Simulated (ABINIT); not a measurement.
Set up this calculation in ABINIT 10.8.3 (patched build), as the native input.

* Task: single point
* Functional: PBEsol
* Potentials or basis: JTH PAW PBE v2.0
* Cutoff: 463 eV
* k mesh: 6 × 6 × 3
* Occupations: fermi-dirac, width 0.05 eV
* Spin: no spin polarisation
* Fine-grid cutoff: 925.187 eV
* Exchange and correlation inside the PAW spheres: full angular mesh (pawxcdev 0, this build's default; the released program takes 1)

GaAs:

```
As Ga
1.0
     3.99359    0.00000    0.00000
    -1.99680    3.45855    0.00000
     0.00000    0.00000    6.58611
As Ga
2 2
Cartesian
  1.9968 1.1529 5.7564
  0.0000 2.3057 2.4633
  1.9968 1.1529 3.2929
  0.0000 2.3057 6.5860
```

Measurements of this composition are mostly on another form, of space group No. 216.

One way to write it, as run:

run.abi

```
# Pseudopotentials
pp_dirpath "./"
pseudos "As.GGA_PBE-JTH.xml, Ga.GGA_PBE-JTH.xml"

# Structure
acell 3*1.0
rprim
     7.5467921916     0.0000000000     0.0000000000
    -3.7733960958     6.5357137549     0.0000000000
     0.0000000000     0.0000000000    12.4459425960
ntypat 2
znucl 33 31
natom 4
typat 1 1 2 2
xred
     0.6666666667     0.3333333333     0.8740159000
     0.3333333333     0.6666666667     0.3740159000
     0.6666666667     0.3333333333     0.4999841000
     0.3333333333     0.6666666667     0.9999841000

# Plane-wave basis
ecut 17.0
pawecutdg 34.0

# k points
kptopt 1
ngkpt 6 6 3
nshiftk 1
shiftk 0.0 0.0 0.0

# Exchange and correlation
ixc -116133

# Bands and occupations
nband 34
occopt 3
tsmear 0.00183747

# SCF cycle
nstep 100
tolvrs 1.0e-9

# Output
iomode 3
prtwf 0
prtden 0
prteig 0
prtebands 0
enunit 2
```

Potentials or basis: JTH PAW PBE v2.0.

Run with:

```sh
$ abinit run.abi > log 2>&1
```

It gave:

The pressure is -0.3 GPa. The largest force is 0.013 eV/Å. The band gap on the k mesh is 0.39 eV, direct and the valence electrons inside the program's atomic spheres are As 12.71; Ga 11.06.

Caveat: the PAW data sets were made with another functional, which shifts forces and pressure a little.

Run time: 42 s on 1 thread of Arm Neoverse V2, with other jobs on the host, peak memory 0.13 GiB.
